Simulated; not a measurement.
A 6-atom cell of YOF (P4/nmm) from a materials database, relaxed with r2SCAN. It is tetragonal, P4/nmm (No. 129); a = 3.833 Å, c = 5.450 Å in the conventional setting, 13.35 Å³ an atom. Around Y lie 4 O at 2.24 Å and 4 F at 2.48 Å; around O lie 4 Y at 2.24 Å; around F lie 4 Y at 2.48 Å.

```
CELL_PARAMETERS angstrom
3.83313 0.00000 0.00000
0.00000 3.83313 0.00000
0.00000 0.00000 5.45014
ATOMIC_POSITIONS crystal
Y 0.50000 0.00000 0.71133
Y 0.00000 0.50000 0.28867
O 0.00000 0.00000 0.50000
O 0.50000 0.50000 0.50000
F 0.50000 0.50000 0.00000
F 0.00000 0.00000 0.00000
```

3 runs of a plane-wave code on this cell differ in the functional (and in the settings that go with it). Levels are in eV from each run's valence top; v1 is the last filled band, c1 the first empty one.

Run A, mean stress 0.0 GPa (compression positive):
```
point     v2     v1    c1    c2
    Γ  -0.25  -0.25  5.59  6.17
    X  -0.71  -0.71  6.05  6.05
    M  -0.32  -0.32  5.65  5.65
```

Run B, mean stress -0.4 GPa (compression positive):
```
point     v2     v1    c1    c2
    Γ  -0.25  -0.25  7.36  8.12
    X  -0.79  -0.79  7.98  7.98
    M  -0.33  -0.33  7.58  7.58
```

Run C, mean stress +2.9 GPa (compression positive):
```
point     v2     v1    c1    c2
    Γ  -0.24  -0.24  5.12  5.73
    X  -0.69  -0.69  5.60  5.60
    M  -0.32  -0.32  5.22  5.22
```

Problem. Match the runs to PBE, r2SCAN, PBE0.

Solution. A is r2SCAN, B is PBE0, C is PBE. In order of the gap: PBE 5.12, r2SCAN 5.59, PBE0 7.36 eV. The stress vanishes for r2SCAN, which relaxed the cell.

Spin-unpolarised throughout; all numbers are computed.

The program warns that its thresholds are loose for a hybrid's stress.

The meshes of the hybrids are coarse, so their gaps aren't converged to the digits shown.

Wall time of the runs with 6 atoms in the input: PBE band structure, 1.7 s; r2SCAN single point, 2.6 s; PBE relaxation, 5.9 s; r2SCAN relaxation, 9.9 s; PBE0 single point, 31 s. They ran on 4 threads of AMD EPYC 9R45 (Zen 5). Launch command: `dft run input.yaml --threads 4 --pin off --max-ram 6451MiB --backend cpu --events-out ev --progress --plain --runs-dir out`. This isn't a like-for-like benchmark. The hosts were shared, and the program was a development build.
